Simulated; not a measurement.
A relaxation computed with an electronic-structure code, from input to last step.

```yaml
crystal:
  lattice:
    - [0.0, 4.5726026814, 4.5726026814]
    - [4.5726026814, 0.0, 4.5726026814]
    - [4.5726026814, 4.5726026814, 0.0]
  atoms:
    - { symbol: K, position: [0.5, 0.5, 0.5] }
    - { symbol: Rb, position: [0.25, 0.25, 0.25] }
    - { symbol: Rb, position: [0.75, 0.75, 0.75] }
    - { symbol: Cr, position: [0.0, 0.0, 0.0], spin: 2.62 }
    - { symbol: F, position: [0.7858060749, 0.2141939251, 0.2141939251] }
    - { symbol: F, position: [0.2141939251, 0.7858060749, 0.2141939251] }
    - { symbol: F, position: [0.2141939251, 0.7858060749, 0.7858060749] }
    - { symbol: F, position: [0.7858060749, 0.2141939251, 0.7858060749] }
    - { symbol: F, position: [0.2141939251, 0.2141939251, 0.7858060749] }
    - { symbol: F, position: [0.7858060749, 0.7858060749, 0.2141939251] }
basis:
  ecutwfc: 420
kpoints:
  mp_grid: { grid: [6, 6, 6] }
hamiltonian:
  xc: pbe
scf:
  occupations: { method: gaussian, width: 0.02 }
output:
  forces: true
  stress: true
  eigenvalues: true
  populations: true
magnetization:
  spin_polarized: true
relax:
  adjacent_minimum: "off"
  f_tol: 0.01
  max_steps: 30
```

```bash
dft run input.yaml --threads 2 --pin off --max-ram 5120MiB --backend cpu --events-out ev --progress --plain --runs-dir out
```

Computed with DFT PBE, scalar-relativistic, plane waves, PAW.

The volume is held at 1.06 times that of the relaxed cell.

Of 4 frames 3 are shown, positions in Å and forces in eV/Å; the SCF threshold varies from step to step.

```xyz
10
Lattice="0.0000 4.5726 4.5726 4.5726 0.0000 4.5726 4.5726 4.5726 0.0000" Properties=species:S:1:pos:R:3:forces:R:3 pbc="T T T" step=1 free_energy_over_end_meV_per_atom=0.82
K     4.5726    4.5726    4.5726    0.0000    0.0000    0.0000
Rb    2.2863    2.2863    2.2863    0.0000    0.0000    0.0000
Rb    6.8589    6.8589    6.8589    0.0000    0.0000    0.0000
Cr    0.0000    0.0000    0.0000    0.0000    0.0000    0.0000
F     1.9588    4.5726    4.5726   -0.2110    0.0000    0.0000
F     4.5726    1.9588    4.5726    0.0000   -0.2110    0.0000
F     7.1864    4.5726    4.5726    0.2110    0.0000    0.0000
F     4.5726    7.1864    4.5726    0.0000    0.2110    0.0000
F     4.5726    4.5726    1.9588    0.0000    0.0000   -0.2110
F     4.5726    4.5726    7.1864    0.0000    0.0000    0.2110
10
Lattice="0.0000 4.5726 4.5726 4.5726 0.0000 4.5726 4.5726 4.5726 0.0000" Properties=species:S:1:pos:R:3:forces:R:3 pbc="T T T" step=2 free_energy_over_end_meV_per_atom=0.11
K     4.5726    4.5726    4.5726    0.0000    0.0000    0.0000
Rb    2.2863    2.2863    2.2863    0.0000    0.0000    0.0000
Rb    6.8589    6.8589    6.8589    0.0000    0.0000    0.0000
Cr    0.0000    0.0000    0.0000    0.0000    0.0000    0.0000
F     1.9508    4.5726    4.5726   -0.0790    0.0000    0.0000
F     4.5726    1.9508    4.5726    0.0000   -0.0790    0.0000
F     7.1944    4.5726    4.5726    0.0790    0.0000    0.0000
F     4.5726    7.1944    4.5726    0.0000    0.0790    0.0000
F     4.5726    4.5726    1.9508    0.0000    0.0000   -0.0790
F     4.5726    4.5726    7.1944    0.0000    0.0000    0.0790
10
Lattice="0.0000 4.5726 4.5726 4.5726 0.0000 4.5726 4.5726 4.5726 0.0000" Properties=species:S:1:pos:R:3:forces:R:3 pbc="T T T" step=4 free_energy_over_end_meV_per_atom=0.00
K     4.5726    4.5726    4.5726    0.0000    0.0000    0.0000
Rb    2.2863    2.2863    2.2863    0.0000    0.0000    0.0000
Rb    6.8589    6.8589    6.8589    0.0000    0.0000    0.0000
Cr    0.0000    0.0000    0.0000    0.0000    0.0000    0.0000
F     1.9460    4.5726    4.5726    0.0010    0.0000    0.0000
F     4.5726    1.9460    4.5726    0.0000    0.0010    0.0000
F     7.1992    4.5726    4.5726   -0.0010    0.0000    0.0000
F     4.5726    7.1992    4.5726    0.0000   -0.0010    0.0000
F     4.5726    4.5726    1.9460    0.0000    0.0000    0.0010
F     4.5726    4.5726    7.1992    0.0000    0.0000   -0.0010
```

It took 71 s on 2 threads of AMD EPYC (Zen 3) (shared host), peak memory 0.7 GiB.

The cell holds one magnetic atom, so it can only be ferromagnetic; an antiferromagnetic order may lie lower.